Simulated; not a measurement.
# NiHg under compression and expansion

Space group P4/mmm (No. 123). a = 3.102 Å, b = 3.102 Å, c = 3.258 Å, α = 90.00°, β = 90.00°, γ = 90.00°
| atom | site | symmetry | x | y | z |
| --- | --- | --- | --- | --- | --- |
| Ni | 1d | 4/mmm | 0.5000 | 0.5000 | 0.5000 |
| Hg | 1a | 4/mmm | 0.0000 | 0.0000 | 0.0000 |

The runs use the primitive cell with vectors (3.102, 0.000, 0.000), (0.000, 3.102, 0.000), (0.000, 0.000, 3.258) Å, to which the k mesh refers.

The cell is the one relaxed in the Materials Project (mp-1057320), not relaxed further here; entries there can be hypothetical.

Spin polarisation is left out, and whether a magnetic state lies lower isn't shown here.

No spin–orbit coupling, which matters for the heavy atoms here.

Levels of theory: DFT, r2SCAN, all-electron LAPW, scalar-relativistic; DFT, r2SCAN, PAW with the program's default frozen-core files, scalar-relativistic.

For LAPW: a Γ-centred 11×11×10 k mesh, Fermi–Dirac smearing of 0.05 eV, basis error target 0.25 meV/atom, no spin polarisation. PAW takes a cutoff of 500 eV at this cell (files made with PBE, cores remade for this functional). The runs share mesh, smearing and spin set-up. Plane-wave (PAW) pressures include the program's estimate of the Pulay term.

The cell above is scaled evenly, with fractional coordinates and shape held.

```csv
V/V(cell),V (Å³/atom),"P, LAPW (GPa)","P, PAW (GPa)"
0.9405,14.740,3.21,3.16
0.9800,15.359,?,?
1.0000,15.673,-5.01,-5.05
1.0200,15.986,-7.11,-7.14
1.0600,16.613,-10.51,-10.54
```

Q: Fill in the row V/V(cell) = 0.9800.

A: P, LAPW (GPa) = -2.61, P, PAW (GPa) = -2.65.

Q: What do Birch–Murnaghan fits to the pressures give?

A: LAPW: V0 = 15.06 Å³/atom, B0 = 140 GPa, B0′ = 5.5; PAW: V0 = 15.06 Å³/atom, B0 = 140 GPa, B0′ = 5.5.

PAW's V0 lies -0.03 % from the all-electron value and its B0 0.0 %. With shape and internal coordinates held, B0 is an upper bound to the relaxed modulus.

Cost: 10 timed runs behind this (inputs of 2 atoms) took 14 s to 2 min of wall time each (median 49 s), on one thread (processor not recorded). The program was a development build.
